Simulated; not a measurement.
## MgSe under changes of volume

One of the cells (26.170 Å³/atom); the others are scaled copies at fixed shape and fractional positions:

```
Se Mg
1.0
     0.00000    2.96893    2.96893
     2.96893    0.00000    2.96893
     2.96893    2.96893    0.00000
Se Mg
1 1
Direct
  0.75000 0.75000 0.75000
  0.00000 0.00000 0.00000
```

The cell comes from a database or a generator and needn't be the stable form of this composition.

* Program: an electronic-structure code
* Functional: r2SCAN
* Potentials or basis: all-electron LAPW, scalar-relativistic
* Cutoff: 226 eV (chosen from the basis error)
* Basis error allowed: 0.001 eV/atom
* k mesh: 8 × 8 × 8
* Occupations: fermi-dirac, width 0.05 eV
* Spin: no spin polarisation

```csv
volume (Å³/atom),energy over the lowest point (meV/atom),pressure (GPa),gap on the mesh (eV)
24.600,?,?,?
25.123,8.51,2.5,3.55
25.646,2.43,1.3,3.45
26.170,0.00,0.2,3.36
26.693,0.89,-0.7,3.27
27.216,4.77,-1.6,3.18
27.740,11.36,-2.4,3.09
```

**Question.** What does the run at 24.600 Å³/atom give?

**Answer.** Energy over the lowest point 18.61 meV/atom; pressure 3.8 GPa; gap on the mesh 3.66 eV.

Worked out: A Birch-Murnaghan fit of order 3 (a polynomial in V^(-2/3)) to the other rows has its minimum at 26.28 Å³/atom with B0 = V·E''(V) = 50 GPa and B' = 4.1. It gives 18.65 meV/atom at 24.600 Å³/atom, against the run's 18.61, and -dE/dV = 3.8 GPa, against 3.8. A straight line through the other rows of the gap, of slope -4.61 eV per unit of ln V (its deformation potential), extrapolates to 3.65 eV, against the run's 3.66.

Energies are extrapolated to zero smearing.

Spin-orbit coupling on Se is left out.

Timing: 7 timed runs behind this (r2SCAN single point; inputs of 2 atoms) needed 9.9 to 14 s of wall time each (median 11 s), on one thread of Intel Xeon at 2.7 GHz. Launch command: `dft run input.yaml --threads 1 --pin off --max-ram 3072MiB --backend cpu --events-out ev --progress --plain --runs-dir out`. The hosts were shared, and the program was a development build.
